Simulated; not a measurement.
# Convergence test, Al₃Cu

Theory: DFT PBE, scalar-relativistic, plane waves, PAW.

```cif
data_structure
_symmetry_space_group_name_H-M 'P 1'
_symmetry_Int_Tables_number 1
_cell_length_a 2.7557
_cell_length_b 2.8283
_cell_length_c 7.5883
_cell_angle_alpha 89.808
_cell_angle_beta 89.499
_cell_angle_gamma 89.718
_cell_volume 59.14
loop_
_atom_site_label
_atom_site_type_symbol
_atom_site_fract_x
_atom_site_fract_y
_atom_site_fract_z
_atom_site_occupancy
Al1 Al 0.97711 0.97777 0.49685 1
Al2 Al 0.48303 0.48989 0.23826 1
Al3 Al 0.47609 0.53850 0.76707 1
Cu1 Cu 0.00950 0.01290 0.00658 1
```

```
plane-wave cutoff : 420 eV
occupation rule   : Gaussian smearing, 0.1 eV
spin treatment    : unpolarised
```

The atoms are held and the k-point mesh is swept. Energies are extrapolated to zero smearing and count from the reference run, 10×10×4. The cell was strained and its atoms displaced at random, so that forces don't vanish. The meshes are Γ-centred. Pressure is positive in compression.

Times are rough; the reference took 16 s on 1 thread of Arm Neoverse V2 (shared host), peak memory 0.48 GiB.

(1) One run gave ΔE = 10.7 meV/atom and P = 1.97 GPa. Which k-point mesh did it use, of 1×1×1, 2×2×1, 4×4×2, 6×6×2, 8×8×4?

## Answers

(1) 8×8×4. All runs:

```tsv
mesh	ΔE (meV/atom)	P (GPa)	largest change of a force component (eV/Å)	irreducible points	wall time (s)
1×1×1	-2662	-12.14	6.332	1	0.71
2×2×1	-67.2	4.91	0.806	4	0.68
4×4×2	91.1	2.02	0.880	20	2
6×6×2	-8.75	1.38	0.027	40	3.4
8×8×4	10.7	1.97	0.207	132	9.6
10×10×4	0.00	1.99	0.000	204	16
```